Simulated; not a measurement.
**Straining MgSc**

Method: DFT PBEsol, scalar-relativistic, plane waves, PAW. Settings: 420 eV cutoff, 12×12×12 k-mesh, Gaussian smearing of 0.10 eV, no spin polarisation.

Starting point, cell and atoms relaxed:

```xyz
2
Lattice="3.5631 0.0000 0.0000 0.0000 3.5631 0.0000 0.0000 0.0000 3.5631" Properties=species:S:1:pos:R:3 pbc="T T T"
Mg    0.0000    0.0000    0.0000
Sc    1.7816    1.7816    1.7816
```

Deformation: c alone is stretched, the rest of the cell is held and the atoms relax, all within the symmetry that the strain leaves. Energies are extrapolated to zero smearing.

| strain (%) | ΔE (meV/atom) | a (Å) | b (Å) | c (Å) |
| --- | --- | --- | --- | --- |
| -3.0 | 4.4 | 3.563 | 3.563 | 3.456 |
| -2.0 | 1.9 | 3.563 | 3.563 | 3.492 |
| -1.0 | 0.4 | 3.563 | 3.563 | 3.527 |
| +0.0 | 0.0 | 3.563 | 3.563 | 3.563 |
| +1.0 | 0.5 | 3.563 | 3.563 | 3.599 |
| +2.0 | 1.8 | 3.563 | 3.563 | 3.634 |
| +3.0 | 3.8 | 3.563 | 3.563 | 3.670 |

(1) What stiffness (1/V) d²E/dε² at zero strain does a cubic fit over all points give?

Results:

(1) A cubic fit gives (1/V) d²E/dε² = 65 GPa at zero strain (the elastic constant along c at held a and b).

Run times: 7 of the runs behind this (PBEsol single point; inputs of 2 atoms) needed 4.1 to 16 s of wall time each (median 13 s), on one thread (processor not recorded). The program was a development build.
